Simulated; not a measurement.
The system is MoPt2.

```
Pt Mo
1.0
    -1.37400    1.95750    4.11900
     1.37400   -1.95750    4.11900
     1.37400    1.95750   -4.11900
Pt Mo
2 1
Direct
  0.35300 0.35300 0.00000
  0.64700 0.64700 0.00000
  0.00000 0.00000 0.00000
```

| Quantity | Value |
| --- | --- |
| Program | unnamed code |
| Task | single point |
| Functional | PBE |
| Potentials or basis | built-in PAW |
| Cutoff | 420 eV (not typed: the program's choice for these potentials) |
| k mesh | 12 × 12 × 12 |
| Occupations | fermi-dirac, width 0.05 eV |
| Spin | no spin polarisation |

On this cell: pressure 21.8 GPa; largest force 5.160 eV/Å; band gap on the k mesh none (metal or under the smearing width).

The same run follows on a disturbed copy (atoms moved at random, drawn with an rms of 0.05 Å):

```
Pt Mo
1.0
    -1.37400    1.95750    4.11900
     1.37400   -1.95750    4.11900
     1.37400    1.95750   -4.11900
Pt Mo
2 1
Cartesian
  0.0195 0.0024 2.9019
  -0.0091 -0.0058 5.3391
  0.0032 0.0529 -0.0272
```

Q: What does the disturbed cell give?

A: The energy (extrapolated to zero smearing) moves by -15.7 meV/atom; pressure 21.2 GPa; largest force 4.939 eV/Å; band gap on the k mesh none (metal or under the smearing width).

Forces in eV/Å, atoms in the order of the input:
```
Pt  -0.073  0.423 -4.920
Pt   0.049  0.448  4.659
Mo   0.024 -0.871  0.261
```

Stress tensor (GPa, compression positive):
```
13.16 -0.01  0.22
-0.01 15.18 -0.15
 0.22 -0.15 35.40
```

Caveats: so large a pressure means that the cell lies far from this level's equilibrium, or that cutoff or potentials fall short (some runs); forces of over 1 eV/Å show positions far from the minimum, so gaps and moduli don't describe the material at rest (some runs).

Run times: of two timed runs behind this (PBE single point; inputs of 3 atoms), the shorter took 7.8 s of wall time and the longer 44 s, on 2 threads of Arm Neoverse V1. Launch command: `dft run input.yaml --threads 2 --pin off --max-ram 5120MiB --backend cpu --events-out ev --progress --plain --runs-dir out`. The hosts were shared, and the program was a development build.
